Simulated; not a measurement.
# Cu2O (Cuprite): equation of state with PBE

**What was measured.**

“Phonons, Nature of Bonding and Their Relation to Anomalous Thermal Expansion Behavior of M2O (M=Au, Ag, Cu)”, 2013, arxiv:1311.4701 quotes, for a bulk crystal of Cu2O: bulk modulus 112 GPa.

Cu2O (Cuprite):

```
Cu O
1.0
     4.26000    0.00000    0.00000
     0.00000    4.26000    0.00000
     0.00000    0.00000    4.26000
Cu O
4 2
Direct
  0.75000 0.25000 0.75000
  0.75000 0.75000 0.25000
  0.25000 0.75000 0.75000
  0.25000 0.25000 0.25000
  0.50000 0.50000 0.50000
  0.00000 0.00000 0.00000
```

| Item | Value |
| --- | --- |
| Program | unnamed code |
| Task | equation of state |
| Functional | PBE |
| Potentials or basis | SPMS NC |
| Cutoff | 1034 eV |
| Density cutoff | 4136 eV |
| k mesh | 6 × 6 × 6 |
| Occupations | fermi-dirac, width 0.05 eV |
| Spin | no spin polarisation |

The equilibrium volume is 13.27 Å³/atom and the bulk modulus is 113 GPa. The pressure derivative of the bulk modulus is 4.8.

Energy against volume, from the lowest point:
| volume (Å³/atom) | energy (meV/atom) |
| --- | --- |
| 12.112 | 42.18 |
| 12.369 | 24.36 |
| 12.627 | 11.75 |
| 12.885 | 3.81 |
| 13.142 | 0.04 |
| 13.400 | 0.00 |
| 13.658 | 3.28 |

All runs of the series together: 45 s on 2 threads of Arm Neoverse V2, on a shared host.

Measured bulk modulus of Cu2O: 112 GPa (quoted in “Phonons, Nature of Bonding and Their Relation to Anomalous Thermal Expansion Behavior of M2O (M=Au, Ag, Cu)”, 2013, arxiv:1311.4701). This calculation gives 113 GPa (+0.5 %). The fit is for a static lattice scaled at fixed shape and fixed fractional positions.

Caveat: the run has no spin polarisation. PBE usually gives volumes a little too large and moduli too small.
